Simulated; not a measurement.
LaGe3Ir:

```
Ir La Ge
1.0
    -2.22362    2.22362    5.05176
     2.22362   -2.22362    5.05176
     2.22362    2.22362   -5.05176
Ir La Ge
1 1 3
Direct
  0.23877 0.23877 0.00000
  0.57853 0.57853 0.00000
  0.00049 0.00049 0.00000
  0.84263 0.34263 0.50000
  0.34263 0.84263 0.50000
```

The cell is a database's computed one.

Base run:

```yaml
Program: an electronic-structure code
Functional: PBEsol
Potentials_or_basis: built-in PAW
Cutoff: 420 eV
Density_cutoff: 1680 eV
k_mesh: 8 × 8 × 8
Occupations: fermi-dirac, width 0.05 eV
Spin: no spin polarisation
Hubbard_terms: Ir d U = 5 eV, La f U = 5 eV
```

Its results: band gap on the k mesh none (metal or under the smearing width); pressure -1.8 GPa; largest force 0.164 eV/Å.

Question: The run is repeated on the same cell with these changes: hubbard terms from Ir d U = 5 eV, La f U = 5 eV to Ir d U = 1 eV, La f U = 1 eV. What comes out?

Answer: Band gap on the k mesh none (metal or under the smearing width); pressure -2.3 GPa; largest force 0.032 eV/Å.

Caveats: the magnetic or orbital state may not be the lowest; U without spin polarisation on a metal has little footing; the PAW data sets come from PBE, with cores solved anew for the run's functional, which leaves a small shift of forces and pressure; the U is typed as a test and isn't derived for this compound.

Not every run made on this cell is shown here.

Of two timed runs behind this (PBEsol+U band structure; inputs of 5 atoms), the shorter took 74 s of wall time and the longer 80 s, on one thread of Intel Xeon at 2.3 GHz. Launch command: `dft run input.yaml --threads 1 --pin off --max-ram 3584MiB --backend cpu --events-out ev --progress --plain --runs-dir out`. The hosts were shared, so the times are rough. The program was a development build.
